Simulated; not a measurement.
A plane-wave DFT run (scalar-relativistic PAW potentials unless the input names others): input and command.

```yaml
crystal:
  lattice:
    - [3.9969678635, 0.0, 0.0]
    - [-1.9984839317, 3.4614757079, 0.0]
    - [0.0, 0.0, 36.0227094328]
  atoms:
    - { symbol: Ge, position: [0.6666666667, 0.3333333333, 0.3053629273] }
    - { symbol: Ge, position: [0.3333333333, 0.6666666667, 0.3284033695] }
    - { symbol: Ge, position: [0.3333333333, 0.6666666667, 0.3969213531] }
    - { symbol: Ge, position: [0.6666666667, 0.3333333333, 0.4199617953] }
    - { symbol: Ge, position: [0.6666666667, 0.3333333333, 0.4884797789] }
    - { symbol: Ge, position: [0.3333333333, 0.6666666667, 0.5115202211] }
    - { symbol: Ge, position: [0.3333333333, 0.6666666667, 0.5800382047] }
    - { symbol: Ge, position: [0.6666666667, 0.3333333333, 0.6030786469] }
    - { symbol: Ge, position: [0.6666666667, 0.3333333333, 0.6715966305] }
    - { symbol: Ge, position: [0.3333333333, 0.6666666667, 0.6946370727] }
basis:
  ecutwfc: 420
kpoints:
  mp_grid: { grid: [9, 9, 1] }
hamiltonian:
  xc: b3-lyp
scf:
  occupations: { method: gaussian, width: 0.1 }
  max_iter: 75
output:
  forces: true
  eigenvalues: true
  stress: true
efield:
  axis: 3
  dipole_correction: true
  ramp_width: 0.04
```

```bash
dft run input.yaml --threads 1 --pin off --max-ram 2560MiB --backend cpu --events-out ev --progress --plain --runs-dir out
```

Question: What will the program do with this input?

Answer: The program refuses it, because of an unknown functional (hamiltonian.xc: "pbesol" → "b3-lyp"; the functional meant is spelt b3lyp). With the sound run's settings it is accepted.

Abridged log:
```
Error: YAML parse error: error: line 22 column 7: hamiltonian.xc: unknown variant `b3-lyp`, expected one of `lda`, `lda-pw`, `pw92`, `pbe`, `pbesol`, `rpbe`, `revpbe`, `blyp`, `pbe0`, `revpbe0`, `b3lyp`, `b3lyp5`, `hse06`, `wpbeh`, `hiss`, `lc_wpbe`, `cam_b3lyp`, `hf`, `r2scan`, `r2scanh`, `r2scan0`, `r2scan50`
  --> <input>:22:7
   |
20 |   mp_grid: { grid: [9, 9, 1] }
21 | hamiltonian:
22 |   xc: b3-lyp
   |       ^ hamiltonian.xc: unknown variant `b3-lyp`, expected one of `lda`, `lda-pw`, `pw92`, `pbe`, `pbesol`, `rpbe`, `revpbe`, `blyp`, `pbe0`, `revpbe0`, `b3lyp`, `b3lyp5`, `hse06`, `wpbeh`, `hiss`, `lc_wpbe`, `cam_b3lyp`, `hf`, `r2scan`, `r2scanh`, `r2scan0`, `r2scan50`
23 | scf:
24 |   occupations: { method: gaussian, width: 0.1 }
   |
```